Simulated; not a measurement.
**Permittivity against band gap in insulators**

Plane-wave DFT, PBE, scalar-relativistic PAW potentials, cutoff 420 eV, no spin-orbit coupling; no spin polarisation. Relaxed crystals; ε∞, Born charges and zone-centre modes by linear response, the static permittivity ε0 as ε∞ plus the sum over polar modes (harmonic, 0 K, means of the diagonal; stability checked at Γ only), gaps on the k mesh. A strong mode gives over 5 % of ε0 − ε∞. A star marks a structure that wasn't matched here to a measured phase, so it may never have been made and needn't be stable; unstarred phases aren't always the most stable ones.

| crystal | k mesh | gap (eV) | ε∞ | largest Born charge (e) | lowest strong polar mode (cm⁻¹) | ε0 |
| --- | --- | --- | --- | --- | --- | --- |
| Sc₃AlN₄ (P-43m)* | 6×6×6 | 2.45 | 6.30 | 3.00 | 509 | 12.3 |
| YOF (R-3m) | 6×6×6 | 4.98 | 3.41 | 3.68 | 212 | 14.1 |
| MgO (Fm-3m) | 10×10×10 | 4.46 | 3.24 | 2.00 | 365 | 11.2 |
| BN (F-43m) | 12×12×12 | 4.46 | 4.61 | 1.91 | 1026 | 7.0 |
| Si₂N₂O (Cmc2_1) | 6×6×6 | 4.91 | 3.38 | 3.34 | 353 | 6.3 |
| CaF₂ (Fm-3m) | 8×8×8 | 7.14 | 2.26 | 2.36 | 228 | 8.7 |

The lattice part ε0 − ε∞ is a sum over polar modes of terms that go as (mode charge)²/(Mω² V), with M the moving mass and V the cell volume. Mω² is the mode's spring constant, so weak springs, large Born charges and dense packing raise it. It is largest in YOF (R-3m) (10.7), which also has the lowest strong polar mode.

How thick may each film be at an equivalent oxide thickness of 1 nm, and which holds back direct tunnelling best?

A film of permittivity κ = ε0 and thickness t has the capacitance of SiO₂ (κ = 3.9) of thickness t × 3.9/κ, so t = κ/3.9 nm: Sc₃AlN₄ (P-43m)* 3.2 nm, YOF (R-3m) 3.6 nm, MgO (Fm-3m) 2.9 nm, BN (F-43m) 1.8 nm, Si₂N₂O (Cmc2_1) 1.6 nm, CaF₂ (Fm-3m) 2.2 nm. The tunnelling current falls as exp(−2t√(2m*Φ)/ħ), so at fixed capacitance the exponent goes as κ√(m*Φ). Band offsets and tunnelling masses weren't computed; with a barrier in proportion to the gap and equal masses the measure is κ√E_g: YOF (R-3m) 31, MgO (Fm-3m) 24, CaF₂ (Fm-3m) 23, Sc₃AlN₄ (P-43m)* 19, BN (F-43m) 15, Si₂N₂O (Cmc2_1) 14. By it YOF (R-3m) leads, with the highest κ too. A real choice also needs offsets of over 1 eV to both bands of the channel, stability against it, and few traps; Kohn–Sham gaps are too small and ε∞ somewhat too large, and films are often amorphous or of another phase.

Cost: about 23 core-minutes for the runs cited, on AMD EPYC 9R45 (Zen 5), Intel Xeon Platinum 8488C (Sapphire Rapids), Intel Xeon Platinum 8259CL (Skylake/Cascade Lake) and other processors (shared hosts).